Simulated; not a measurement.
Crystal: CuCl2.

```
Cu Cl
1.0
     4.52065    0.00000    0.00000
     0.00000    4.52065    0.00000
     0.00000    0.00000    4.31771
Cu Cl
1 2
Direct
  0.00000 0.00000 0.00000
  0.00000 0.50000 0.00000
  0.50000 0.00000 0.00000
```

Measurements of this composition are mostly on another form, of space group No. 12.

```yaml
Program: an electronic-structure code
Task: relaxation of cell and atoms
Functional: PBEsol
Potentials_or_basis: built-in PAW
Cutoff: "420 eV (not typed: the program's choice for these potentials)"
k_mesh: 6 × 6 × 6
Occupations: fermi-dirac, width 0.05 eV
Spin: no spin polarisation
```

At the start: volume 29.41 Å³/atom.

Q: Where does the relaxation end?

A: It ends after 10 steps and the volume is 30.19 Å³/atom (+2.7 %); space group P4/mmm (No. 123, to 0.05 Å).

The path:
```
step  energy change (eV)  largest force (eV/Å)  volume (Å³)
   1              0.0000                0.0000        88.24
   2             -0.0163                0.0000        87.01
   3             -0.0219                0.0000        85.81
   4             -0.0219                0.0000        86.03
   5             -0.0220                0.0000        86.21
   6             -0.0221                0.0000        87.96
   7             -0.0221                0.0000        89.97
   8             -0.0222                0.0000        90.95
   9             -0.0222                0.0000        90.58
  10             -0.0225                0.0000        90.58
```

Final structure:
```
Cu Cl
1.0
     4.45196    0.00000    0.00000
     0.00000    4.45196    0.00000
     0.00000    0.00000    4.57027
Cu Cl
1 2
Direct
  0.00000 0.00000 0.00000
  0.00000 0.50000 0.00000
  0.50000 0.00000 0.00000
```

Caveat: the plane-wave basis is chosen anew once the cell has moved, so the energies of steps on either side of that aren't comparable; this functional lacks dispersion, which binds the layers, so the pressure and a relaxed spacing across them are unreliable; an odd number of electrons without spin polarisation forces a metal; a magnetic or distorted state may lie lower; the run has no spin polarisation; the PAW data sets come from PBE, with cores solved anew for the run's functional, which leaves a small shift of forces and pressure.

The PBEsol cell relaxation behind this (3 atoms in its input) needed 46 s (wall time) on 2 threads of Intel Xeon at 2.5 GHz (Skylake/Cascade Lake), with a peak memory of 0.43 GiB. The command was `dft run input.yaml --threads 2 --pin off --max-ram 5632MiB --backend cpu --events-out ev --progress --plain --runs-dir out`. The host was shared with other jobs. The program was a development build.
